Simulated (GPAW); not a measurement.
The system is CsAu.

```
CELL_PARAMETERS angstrom
4.25800 0.00000 0.00000
0.00000 4.25800 0.00000
0.00000 0.00000 4.25800
ATOMIC_POSITIONS crystal
Au 0.00000 0.00000 0.00000
Cs 0.50000 0.50000 0.50000
```

Base run:

| Quantity | Value |
| --- | --- |
| Program | GPAW 26.7.0 |
| Functional | PBEsol |
| Potentials or basis | PAW data sets generated in the run's folder for this functional |
| Cutoff | 600 eV |
| Basis | pw |
| k mesh | 6 × 6 × 6 |
| Occupations | fermi-dirac, width 0.05 eV |
| Spin | no spin polarisation |
| Hubbard terms | Au d U = 1 eV |

Its results: band gap on the k mesh 0.75 eV, indirect (least direct gap 1.39 eV); pressure -0.6 GPa.

The run is repeated on the same cell with these changes: hubbard terms from Au d U = 1 eV to none. What comes out?

Band gap on the k mesh 0.83 eV, indirect (least direct gap 1.46 eV); pressure -0.7 GPa.

Caveats: spin-orbit coupling is left out, which moves the levels of the heavy elements; the U is typed as a test and isn't derived for this compound (some runs).

Not every run made on this cell is shown here.

Wall times with 2 atoms in the input: PBEsol+U band structure, 91 s; PBEsol band structure, 92 s. They ran on one thread of Arm Neoverse V1. Each time covers all that its run computed. The hosts were shared with other jobs, which can slow a run.
